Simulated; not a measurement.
Computed with DFT PBE, scalar-relativistic, plane waves, PAW. Settings: cutoff 420 eV, Γ-centred meshes spaced at most about 0.3 Å⁻¹ (2π included), Gaussian smearing. No spin polarisation.

All energies are static (0 K, no zero-point motion).

Two forms of Ga2O3 were relaxed alike.

A.

Space group Immm (No. 71). a = 2.939 Å, b = 3.926 Å, c = 9.285 Å, α = 90.00°, β = 90.00°, γ = 90.00°
| atom | site | symmetry | x | y | z |
| --- | --- | --- | --- | --- | --- |
| Ga | 4i | mm2 | 0.0000 | 0.0000 | 0.6543 |
| O | 2d | mmm | 0.0000 | 0.5000 | 0.0000 |
| O | 4j | mm2 | 0.0000 | 0.5000 | 0.6990 |

B.

Space group Imm2 (No. 44). a = 3.163 Å, b = 10.001 Å, c = 4.748 Å, α = 90.00°, β = 90.00°, γ = 90.00°
```
atom  site  symmetry       x       y       z
  Ga    4d       m..  0.5000  0.1640  0.5018
   O    4d       m..  0.0000  0.2110  0.6964
   O    2b       mm2  0.5000  0.0000  0.3536
```

Question: Which is lower in energy, and by how much?

Answer: B is lower, by 49 meV/atom. A has space group Immm (No. 71), 10.7 Å³/atom and a gap of 2.08 eV on its mesh; B has space group Imm2 (No. 44), 15.0 Å³/atom and a gap of 1.62 eV. Counting O atoms around Ga (those within 1.25 times the shortest such distance or 1.15 times the sum of covalent radii), A has Ga 6 and B has Ga 4. The lower one is the more open, so pressure narrows the difference. Both come from invented guesses. Shaken at random and relaxed again, A came back. Shaken at random and relaxed again, B came back. The lowest form computed isn't among them: it has space group C2/m (No. 12), 11.0 Å³/atom, is reached from a Materials Project cell and lies 75 meV/atom below the best shown.

Kohn–Sham gaps at this level usually fall short of measured ones. Some types were kept out of the candidates beforehand, so the set may lack a known form.

The preference for B over A doesn't mean that Ga³⁺ favours purely tetrahedral surroundings. The lower C2/m form is evidently β-Ga2O3, the known ground state, which mixes tetrahedral and octahedral Ga; the filled d shell gives no ligand-field preference for either. Six-fold coordination alone can't explain A's higher energy either, since corundum-type Ga2O3 is all-octahedral and only slightly less stable than β. The linkage is the more likely cause: in A the 2d oxygen sits in a flat rectangle of four Ga, a poor geometry for directional O 2p bonding, and edge-sharing brings cations close together.

B avoids this crowding with shorter bonds, but leaves one oxygen bridging only two Ga. The weaker electrostatic stabilisation of its lone pairs probably raises the O 2p valence edge, which would explain the smaller gap despite the lower energy. PBE's tendency to favour open networks may contribute to B's advantage. A's greater density doesn't establish it as a high-pressure phase, because it would have to compete with corundum.
